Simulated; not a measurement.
# BHO2: field gradients at two levels of theory

Cell: a COD entry, ions relaxed with PBE at fixed cell.

```cif
data_BHO2
_symmetry_space_group_name_H-M 'P2_1/c'
_symmetry_Int_Tables_number 14
_cell_length_a 6.7730
_cell_length_b 8.8420
_cell_length_c 7.1270
_cell_angle_alpha 90.000
_cell_angle_beta 93.210
_cell_angle_gamma 90.000
loop_
_atom_site_label
_atom_site_type_symbol
_atom_site_symmetry_multiplicity
_atom_site_Wyckoff_symbol
_atom_site_fract_x
_atom_site_fract_y
_atom_site_fract_z
B1 B 4 e 0.8282 0.0436 0.2297
B5 B 4 e 0.9744 0.7885 0.2602
B9 B 4 e 0.6664 0.8375 0.3984
H13 H 4 e 0.6285 0.1384 0.0124
H17 H 4 e 0.8197 0.0482 0.9269
H21 H 4 e 0.4327 0.8711 0.5466
O25 O 4 e 0.9930 0.9394 0.2140
O29 O 4 e 0.8107 0.7369 0.3500
O33 O 4 e 0.6792 0.9879 0.3535
O37 O 4 e 0.8790 0.1945 0.2872
O41 O 4 e 0.7223 0.0495 0.0291
O45 O 4 e 0.5124 0.7855 0.4980
```

One atom of each set is listed.

First run. The numbers come from a DFT calculation (PBE, plane waves and PAW, scalar-relativistic, 420 eV cutoff, Γ-centred 4×3×3 k-points, Fermi–Dirac smearing 0.02 eV).

```json
{"site": "B1", "V_zz (10²¹ V/m²)": "0.73", "η": "0.66"}
{"site": "B5", "V_zz (10²¹ V/m²)": "2.37", "η": "0.25"}
{"site": "B9", "V_zz (10²¹ V/m²)": "2.40", "η": "0.15"}
{"site": "H13", "V_zz (10²¹ V/m²)": "2.42", "η": "0.16"}
{"site": "H17", "V_zz (10²¹ V/m²)": "2.53", "η": "0.16"}
{"site": "H21", "V_zz (10²¹ V/m²)": "2.76", "η": "0.12"}
{"site": "O25", "V_zz (10²¹ V/m²)": "8.26", "η": "0.41"}
{"site": "O29", "V_zz (10²¹ V/m²)": "8.37", "η": "0.43"}
{"site": "O33", "V_zz (10²¹ V/m²)": "8.24", "η": "0.45"}
{"site": "O37", "V_zz (10²¹ V/m²)": "9.75", "η": "0.29"}
{"site": "O41", "V_zz (10²¹ V/m²)": "-13.43", "η": "0.28"}
{"site": "O45", "V_zz (10²¹ V/m²)": "9.03", "η": "0.76"}
```

Second run. The same atoms and settings, except that the functional is r2SCAN and the cutoff is 500 eV.

Question: Given the first result, estimate the second.

Answer: 

| site | V_zz | η | change of V_zz |
| --- | --- | --- | --- |
| B1 | 0.77 | 0.64 | +0.04 |
| B5 | 2.53 | 0.24 | +0.16 |
| B9 | 2.55 | 0.14 | +0.15 |
| H13 | 2.32 | 0.17 | -0.10 |
| H17 | 2.44 | 0.17 | -0.09 |
| H21 | 2.67 | 0.13 | -0.09 |
| O25 | 8.29 | 0.40 | +0.03 |
| O29 | 8.41 | 0.43 | +0.04 |
| O33 | 8.26 | 0.43 | +0.02 |
| O37 | 9.74 | 0.29 | -0.01 |
| O41 | -13.63 | 0.31 | -0.20 |
| O45 | 9.26 | 0.74 | +0.23 |

The largest change of V_zz is on O45, from 9.03 to 9.26. In per cent, |V_zz| changes by +6 to +7 on B, -4 to -3 on H, 0 to +3 on O (all sites that start above 0.5).

The lattice is static: at room temperature water may turn and average the couplings of its hydrogen. The entry's hydrogen positions were far off; the other atoms hardly move on relaxation.
For the second run: The largest force is 0.4 eV/Å, so the atoms aren't at the calculated equilibrium and relaxing them would move these values.

Of two timed runs behind this (inputs of 48 atoms), the shorter took 3.1 min of wall time and the longer 6.5 min, on one thread of AMD EPYC 7R43 (Zen 3). Launch command: `dft run input.yaml --threads 1 --pin off --max-ram 3072MiB --backend cpu --events-out ev --progress --plain --runs-dir out`. The hosts were shared with other jobs. The program was a development build.
